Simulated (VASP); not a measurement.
# CuO (Tenorite) (C2/c) in VASP: notebook

One crystal, CuO (Tenorite), is run at these levels: RPBE, PBE+D3(BJ); tasks: single point, relaxation of cell and atoms.

Program: VASP 6.6.1. These are calculated values, not measurements. Logs are shortened: lines on timing, memory, paths and dates and some standing lists are left out, and cuts for length are marked.

## 1. Starting point

Symmetry: C2/c, No. 15, monoclinic system. Conventional cell: a = 4.684 Å, b = 3.423 Å, c = 5.129 Å, α = 90.00°, β = 99.54°, γ = 90.00°. Around Cu (site symmetry -1) lie 4 O at 1.95 to 1.96 Å. Around O (site symmetry 2) lie 4 Cu at 1.95 to 1.96 Å.

## 2. Single point, RPBE

File run.py:

```python
from ase.calculators.vasp import Vasp
from ase.dft.bandgap import bandgap
from ase.io import read

atoms = read('CuO.xyz')
calc = Vasp(
    directory='calc',
    xc='rpbe',
    pp='PBE',
    setups='minimal',
    prec='Accurate',
    encut=500,
    ediff=1e-06,
    ismear=0,
    sigma=0.1,
    lreal=False,
    lasph=True,
    nelm=80,
    algo='Fast',
    isif=2,
    lwave=False,
    lcharg=False,
    kpts=[10, 10, 5],
    gamma=True,
)
atoms.calc = calc

print('energy (eV):', atoms.get_potential_energy())
print('free energy (eV):', atoms.get_potential_energy(force_consistent=True))
print('forces (eV/A):')
print(atoms.get_forces())
print('stress (eV/A^3, Voigt):', atoms.get_stress())
print('Fermi level (eV):', calc.get_fermi_level())
gap, top, bottom = bandgap(calc)
print('band gap (eV):', gap, 'from (spin, k, band)', top, 'to', bottom)
```

File CuO.xyz:

```xyz
4
Lattice="2.3418500000 -1.7113000000 0.0000000000 2.3418500000 1.7113000000 0.0000000000 -0.8500274268 0.0000000000 5.0578693947" Properties=species:S:1:pos:R:3 pbc="T T T"
Cu     0.7459112866     -0.8556500000      2.5289346974
Cu     1.1709250000      0.8556500000      0.0000000000
O      1.7043294299      0.2792841600      3.7934020460
O      2.1293431433     -0.2792841600      1.2644673487
```

Potentials or basis: VASP PAW PBE potentials, release 64 (Cu, O).

Launch:

```bash
$ python run.py
```

The program printed:

```text
energy (eV): -17.73172966
free energy (eV): -17.73785976
forces (eV/A):
[[-0.         -0.          0.        ]
 [-0.         -0.          0.        ]
 [-0.         -0.14736808  0.        ]
 [ 0.          0.14736808  0.        ]]
stress (eV/A^3, Voigt): [-0.07519735 -0.07377786 -0.07371535 -0.          0.0106827  -0.        ]
Fermi level (eV): 5.89848584
band gap (eV): 0.0 from (spin, k, band) (None, None, None) to (None, None, None)
```

OUTCAR:

```text
ENCUT = 500.000000
   EDIFF = 1.00e-06
   GGA = RP
   PREC = Accurate
   ISIF = 2
   ISMEAR = 0
   NELM = 80
   LASPH = .TRUE.
   LREAL = .FALSE.

 ion  position               nearest neighbor table
   1  0.500  0.000  0.500-   3 1.95   4 1.95   3 1.96   4 1.96
   2  0.000  0.500  0.000-   4 1.95   3 1.95   4 1.96   3 1.96
   3  0.418  0.582  0.750-   1 1.95   2 1.95   1 1.96   2 1.96
   4  0.582  0.418  0.250-   1 1.95   2 1.95   1 1.96   2 1.96

  LATTYP: Found a base centered monoclinic cell.
 ALAT       =     4.6837000000
 B/A-ratio  =     0.7307470589
 C/A-ratio  =     1.0950317057
 COS(beta)  =    -0.1657361228

  Lattice vectors:

 A1 = (   2.3418500000,  -1.7113000000,   0.0000000000)
 A2 = (   2.3418500000,   1.7113000000,   0.0000000000)
 A3 = (  -0.8500274268,   0.0000000000,   5.0578693947)

Analysis of symmetry for initial positions (statically):
=====================================================================
 Subroutine PRICEL returns:
 Original cell was already a primitive cell.

 Routine SETGRP: Setting up the symmetry group for a
 base centered monoclinic supercell.

 Subroutine GETGRP returns: Found  4 space group operations
 (whereof  2 operations were pure point group operations)
 out of a pool of  4 trial point group operations.

The static configuration has the point symmetry S_2 .
 The point group associated with its full space group is C_2h.

Analysis of symmetry for dynamics (positions and initial velocities):
=====================================================================
 Subroutine PRICEL returns:
 Original cell was already a primitive cell.

 Routine SETGRP: Setting up the symmetry group for a
 base centered monoclinic supercell.

 Subroutine GETGRP returns: Found  4 space group operations
 (whereof  2 operations were pure point group operations)
 out of a pool of  4 trial point group operations.

The dynamic configuration has the point symmetry S_2 .
 The point group associated with its full space group is C_2h.

 Subroutine INISYM returns: Found  4 space group operations
 (whereof  2 operations are pure point group operations),
 and found     1 'primitive' translations

----------------------------------------------------------------------------------------

                                     Primitive cell

  volume of cell :      40.5399

  direct lattice vectors                    reciprocal lattice vectors
     2.341850000 -1.711300000  0.000000000     0.213506416 -0.292175539  0.035881968
     2.341850000  1.711300000  0.000000000     0.213506416  0.292175539  0.035881968
    -0.850027427  0.000000000  5.057869395     0.000000000  0.000000000  0.197711709

  length of vectors
     2.900484289  2.900484289  5.128800000     0.363646877  0.363646877  0.197711709

  position of ions in fractional coordinates (direct lattice)
     0.500000000  0.000000000  0.500000000
     0.000000000  0.500000000  0.000000000
     0.418400000  0.581600000  0.750000000
     0.581600000  0.418400000  0.250000000

  ion indices of the primitive-cell ions
   primitive index   ion index
                 1           1
                 2           2
                 3           3
                 4           4

----------------------------------------------------------------------------------------

 KPOINTS: KPOINTS created by Atomic Simulation Env

Automatic generation of k-mesh.
 Grid dimensions read from file:
 generate k-points for:   10   10    5

 Generating k-lattice:

  Cartesian coordinates                     Fractional coordinates (reciprocal lattice)
     0.021350642 -0.029217554  0.003588197     0.100000000  0.000000000  0.000000000
     0.021350642  0.029217554  0.003588197     0.000000000  0.100000000  0.000000000
     0.000000000  0.000000000  0.039542342     0.000000000  0.000000000  0.200000000

  Length of vectors
     0.036364688  0.036364688  0.039542342

  Shift w.r.t. Gamma in fractional coordinates (k-lattice)
     0.000000000  0.000000000  0.000000000

 Subroutine IBZKPT returns following result:
 ===========================================

 Found    141 irreducible k-points:

 Following reciprocal coordinates:
            Coordinates               Weight
  0.000000  0.000000  0.000000      1.000000
  0.100000 -0.000000  0.000000      4.000000
  0.200000 -0.000000  0.000000      4.000000
  0.300000 -0.000000  0.000000      4.000000
  0.400000 -0.000000  0.000000      4.000000
  0.500000 -0.000000  0.000000      2.000000
[... 16 lines left out ...]
  0.300000  0.300000  0.000000      2.000000
  0.400000  0.300000  0.000000      4.000000
 [... further k-points ...]
   k-points           NKPTS =    141   k-points in BZ     NKDIM =    141   number of bands    NBANDS=     21
   number of dos      NEDOS =    301   number of ions     NIONS =      4
   total plane-waves  NPLWV =  23040
   dimension x,y,z NGX =    24 NGY =   24 NGZ =   40
   dimension x,y,z NGXF=    48 NGYF=   48 NGZF=   80
   ions per type =               2   2
   NGX,Y,Z   is equivalent  to a cutoff of  13.76, 13.76, 12.97 a.u.
   NGXF,Y,Z  is equivalent  to a cutoff of  27.51, 27.51, 25.93 a.u.
 SYSTEM =  unknown system
   PREC   = accura    normal or accurate (medium, high low for compatibility)
   ISTART =      0    job   : 0-new  1-cont  2-samecut
   ICHARG =      2    charge: 1-file 2-atom 10-const
   ISPIN  =      1    spin polarized calculation?
   LNONCOLLINEAR =      F non collinear calculations
   LSORBIT =      F    spin-orbit coupling
   LASPH  =      T    aspherical Exc in radial PAW
   ENCUT  =  500.0 eV  36.75 Ry    6.06 a.u.   5.29  5.29  9.35*2*pi/ulx,y,z
   NELM   =     80;   NELMIN=  2; NELMDL= -5     # of ELM steps
   EDIFF  = 0.1E-05   stopping-criterion for ELM
   LREAL  =      F    real-space projection
[... 7 lines left out ...]
   TEBEG  =    0.0;   TEEND  =   0.0 temperature during run
   PSTRESS=    0.0 pullay stress
   NELECT =      34.0000    total number of electrons
   NUPDOWN=      -1.0000    fix difference up-down
   EMIN   =  10.00;   EMAX   =-10.00  energy-range for DOS
   EFERMI =   0.00;   METHOD = LEGACY
   ISMEAR =     0;   SIGMA  =   0.10  broadening in eV -4-tet -1-fermi 0-gaus
   EFERMI_NEDOS =   21; number of points for ismear=-14 and -15
   IALGO  =     68    algorithm
   IMIX   =      4    mixing-type and parameters
     AMIX     =   0.40;   BMIX     =  1.00
     AMIX_MAG =   1.60;   BMIX_MAG =  1.00
  volume/ion in A,a.u.               =      10.13        68.39
  Fermi-wavevector in a.u.,A,eV,Ry     =   1.543856  2.917465 32.429379  2.383492
  Thomas-Fermi vector in A             =   2.649460
   LORBIT       =      0    0 simple, 1 ext, 2 COOP (PROOUT), +10 PAW based schemes
   GGA     = RP    functional components
   LHFCALC =     F    Hartree Fock is set to
   AEXX    =    0.0000 exact exchange contribution
   IVDW    =     0    specifies the selected vdW correction
   LEPSILON=     F    determine dielectric tensor
   LRPA    =     F    only Hartree local field effects (RPA)
 non-spin polarized calculation
 RMM-DIIS sequential band-by-band and
 Gauss-broadening in eV      SIGMA  =   0.10
  energy-cutoff  :      500.00
  volume of cell :       40.54
 maximum number of plane-waves:      1047
 NGX is ok and might be reduce to    24
   NGX = 11   NGY = 11   NGZ = 19

 number of electron      34.0000001 magnetization

 Free energy of the ion-electron system (eV)
  ---------------------------------------------------
  ext. energy  EPLUGINS =         0.00000000
  ---------------------------------------------------
  free energy    TOTEN  =       -17.73785976 eV

  energy without entropy =      -17.72559956  energy(sigma->0) =      -17.73172966

 E-fermi :   5.8985     XC(G=0): -11.7053

 val. band max:        5.8855827366   @ k =  -0.4000   0.2000   0.4000
 cond. band min:       5.9043294391   @ k =   0.5000   0.2000   0.4000
 fundamental gap:      0.0187467025
 Fermi energy:         5.8984858391

 k-point     1 :       0.0000    0.0000    0.0000
  band No.  band energies     occupation
      1     -14.1308      2.00000
      2     -12.8251      2.00000
      3      -2.2356      2.00000
      4       0.3401      2.00000
      5       0.7341      2.00000
      6       2.5931      2.00000
[... 550 lines left out ...]
      5       0.3633      2.00000
      6       0.5561      2.00000
[... 13 lines left out ...]
     20      12.4828      0.00000
     21      14.9728      0.00000

 [... further k-points ...]

------------------------ aborting loop because EDIFF is reached ----------------------------------------

  FORCE on cell =-STRESS in cart. coord.  units (eV):
  Direction    XX          YY          ZZ          XY          YZ          ZX
  --------------------------------------------------------------------------------------
  -------------------------------------------------------------------------------------
  Total        3.0484929      2.9909470      2.9884127      0.0000000      0.0000000     -0.4330754
  in kB      120.4794415    118.2051695    118.1050112      0.0000000      0.0000000    -17.1155670
  external PRESSURE =     118.9298741 kB  Pullay stress =       0.0000000 kB

 VOLUME and BASIS-vectors are now :
 -----------------------------------------------------------------------------
  energy-cutoff  :      500.00
  volume of cell :       40.54
      direct lattice vectors                 reciprocal lattice vectors
     2.341850000 -1.711300000  0.000000000     0.213506416 -0.292175539  0.035881968
     2.341850000  1.711300000  0.000000000     0.213506416  0.292175539  0.035881968
    -0.850027427  0.000000000  5.057869395     0.000000000  0.000000000  0.197711709

 POSITION                                       TOTAL-FORCE (eV/Angst)
 -----------------------------------------------------------------------------------
      0.74591     -0.85565      2.52893        -0.000000     -0.000000      0.000000
      1.17092      0.85565      0.00000        -0.000000     -0.000000      0.000000
      1.70433      0.27928      3.79340        -0.000000     -0.147368      0.000000
      2.12934     -0.27928      1.26447         0.000000      0.147368      0.000000
 -----------------------------------------------------------------------------------
    total drift:                               -0.000000     -0.000000     -0.000000

  FREE ENERGIE OF THE ION-ELECTRON SYSTEM (eV)
  ---------------------------------------------------
  free  energy   TOTEN  =       -17.7378597622 eV

  energy  without entropy=      -17.7255995564  energy(sigma->0) =      -17.73172966
```

INCAR:

```text
ENCUT = 500.000000
SIGMA = 0.100000
EDIFF = 1.00e-06
ALGO = Fast
GGA = RP
PREC = Accurate
ISIF = 2
ISMEAR = 0
NELM = 80
LASPH = .TRUE.
LCHARG = .FALSE.
LWAVE = .FALSE.
LREAL = .FALSE.
```

Wall time 3.4 min (1 thread of AMD EPYC 7R43 (Zen 3), shared host); peak memory 0.19 GiB.

What came out:

| Property | Result |
| --- | --- |
| Free energy | -17.7379 eV |
| Pressure | 11.9 GPa |
| Largest force | 0.147 eV/Å |
| Band gap on the k mesh | none (metal or under the smearing width) |

Forces in eV/Å, atoms in the order of the input:
```
Cu   0.000  0.000  0.000
Cu   0.000  0.000  0.000
O    0.000 -0.147  0.000
O    0.000  0.147  0.000
```

Caveat: the PAW data sets were made with another functional, which shifts forces and pressure a little; the run has no spin polarisation; semilocal functionals often make such compounds metallic where correlation or magnetic order opens a gap, which also shifts bond lengths. With open d or f shells a metallic result of RPBE can be an artefact of self-interaction; +U or a hybrid may open a gap.

[end of part 1 of 2]
